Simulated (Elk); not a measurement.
## SnSe: Kohn–Sham core eigenvalues

```
Sn Se
1.0
     4.28533    0.00000    0.00000
     0.00000    4.28533    0.00000
     0.00000    0.00000   10.99069
Sn Se
2 2
Direct
  0.50000 0.00000 0.37223
  0.00000 0.50000 0.62777
  0.50000 0.00000 0.61604
  0.00000 0.50000 0.38396
```

Atoms are numbered in the order listed.

Structure from Materials Project entry mp-8936 (possibly hypothetical), not relaxed further.

Theory: Elk 11.2.3 with local patches, DFT, PBE, all-electron APW+lo, Dirac cores, scalar-relativistic bands.

The runs use a Γ-centred 6×6×3 k mesh, Fermi–Dirac smearing of 0.0272 eV, R·Kmax = 8 on the mean sphere radius, lmax = 10, no spin polarisation; no run of a second program bears this one out, and levels, gaps and moments can depend on Elk's basis and start.

Levels are Kohn–Sham eigenvalues in eV below the valence-band top. Cores are solved by the Dirac equation on point nuclei, without Breit or QED terms; the bands are scalar-relativistic. These are initial-state values: measured binding energies are usually larger (except deep s levels of the heaviest atoms), while splittings and shifts carry over better.

Sn1 (sphere radius 2.42 bohr, 47.59 e inside): 1s 28991.4, 2s 4371.7, 2p1/2 4083.2, 2p3/2 3852.6, 3s 840.09, 3p1/2 722.90, 3p3/2 680.78, 3d3/2 473.74, 3d5/2 465.05, 4s 129.30
Se3 (sphere radius 2.24 bohr, 32.00 e inside): 1s 12495.2, 2s 1600.65, 2p1/2 1435.31, 2p3/2 1393.55, 3s 207.59, 3p1/2 151.05, 3p3/2 145.18

(1) What are the spin–orbit splittings of the core shells of Se3?

Shifts from these values (positive: deeper below the valence-band top) under changes of the run:

| change | Sn1 1s (eV) | Sn1 4s (eV) | Se3 1s (eV) | Se3 3p3/2 (eV) |
| --- | --- | --- | --- | --- |
| volume scaled by 0.94 | +0.05 | +0.08 | +0.21 | +0.23 |
| volume scaled by 0.98 | +0.02 | +0.02 | +0.07 | +0.07 |
| volume scaled by 1.01 | -0.01 | -0.01 | -0.03 | -0.04 |
| volume scaled by 1.04 | -0.02 | -0.04 | -0.13 | -0.14 |
| volume scaled by 0.96 | +0.03 | +0.05 | +0.14 | +0.15 |
| volume scaled by 0.99 | +0.01 | +0.01 | +0.03 | +0.04 |
| volume scaled by 1.02 | -0.01 | -0.02 | -0.06 | -0.07 |
| volume scaled by 1.06 | -0.03 | -0.05 | -0.19 | -0.20 |

## Answers

(1) 2p 41.8 eV, 3p 5.9 eV.

Cost: 9 timed runs behind this (inputs of 4 atoms) needed 3.5 to 4.7 min of wall time each (median 4 min), on one thread of Arm Neoverse V2 or Intel Xeon Platinum 8375C (Ice Lake), where recorded. Some hosts were shared, so the times are rough.
